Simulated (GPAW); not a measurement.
The system is MoPt.

```xyz
2
Lattice="2.8215 0.0000 0.0000 -1.4107 2.4435 0.0000 0.0000 0.0000 4.5271" Properties=species:S:1:pos:R:3 pbc="T T T"
Pt    0.0000    1.6290    2.2635
Mo    1.4107    0.8145    0.0000
```

The cell comes from a database or a generator and needn't be the stable form of this composition.

Base run:

- Program: GPAW 26.7.0
- Functional: PBEsol
- Potentials or basis: PAW data sets generated in the run's folder for this functional
- Cutoff: 600 eV
- Basis: pw
- k mesh: 11 × 11 × 6
- Occupations: gaussian, width 0.02 eV
- Spin: no spin polarisation

Its results: band gap on the k mesh none (metal or under the smearing width); pressure -11.2 GPa.

Problem. The run is repeated on the same cell with these changes: functional from PBEsol to RPBE; potentials or basis from PAW data sets generated in the run's folder for this functional to the program's PAW data sets (release 1.2.1) made for this functional. What comes out?

Solution. Band gap on the k mesh none (metal or under the smearing width); pressure 1.8 GPa.

Wall time of the runs with 2 atoms in the input: RPBE single point, 49 s; PBEsol single point, 53 s. They ran on one thread of Arm Neoverse V1. The times give a sense of scale, and aren't a controlled comparison. The hosts were shared with other jobs, which can slow a run.
